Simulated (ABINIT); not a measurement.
A run of ABINIT 10.8.3 (patched build) is set up as follows.

The input run.abi:

```
# Pseudopotentials
pp_dirpath "./"
pseudos "S.GGA_PBE-JTH.xml, Si.GGA_PBE-JTH.xml"

# Structure
acell 11.0612613358 11.0612613358 11.0612613358
rprim
    -0.4748744603     0.4748744603     0.7409375776
     0.4748744603    -0.4748744603     0.7409375776
     0.4748744603     0.4748744603    -0.7409375776
ntypat 2
znucl 16 14
natom 6
typat 1 1 1 1 2 2
xred
     0.6579888700     0.6250000000     0.5329888700
     0.3750000000     0.9079888700     0.0329888700
     0.8750000000     0.3420111300     0.9670111300
     0.0920111300     0.1250000000     0.4670111300
     0.0000000000     0.0000000000     0.0000000000
     0.7500000000     0.2500000000     0.5000000000

# Plane-wave basis
ecut 544.227725 eV
pawecutdg 40.0

# k points
kptopt 1
ngkpt 7 7 7
nshiftk 1
shiftk 0.0 0.0 0.0

# Exchange and correlation
ixc 11

# Bands and occupations
nband 20
occopt 3
tsmear 0.05 eV

# SCF cycle
nstep 100
tolvrs 1.0e-9

# Output
iomode 3
prtwf 0
prtden 0
prteig 0
prtebands 0
enunit 2
```

Potentials or basis: JTH PAW PBE v2.0.

Command:

```bash
$ abinit run.abi > log 2>&1
```

Q: Predict the largest force.

A: 0.204 eV/Å.

Q: Predict the band gap on the k mesh.

A: 3.24 eV, indirect (least direct gap 3.34 eV).

Q: What does it give for the pressure?

A: 1.9 GPa.

Forces on the atoms (eV/Å):
```
S    0.000 -0.204  0.000
S   -0.204  0.000  0.000
S    0.204  0.000  0.000
S    0.000  0.204  0.000
Si   0.000  0.000  0.000
Si   0.000  0.000  0.000
```

Caveat: an odd mesh through Γ misses points on the zone boundary, where band edges often lie. Expect the measured gap to be larger: semilocal functionals such as PBE lack the derivative discontinuity.

Cost: the PBE single point behind this (6 atoms in its input) took 4.4 min of wall time on one thread of Intel Xeon Platinum 8488C (Sapphire Rapids). The host was shared with other jobs, which can slow a run.
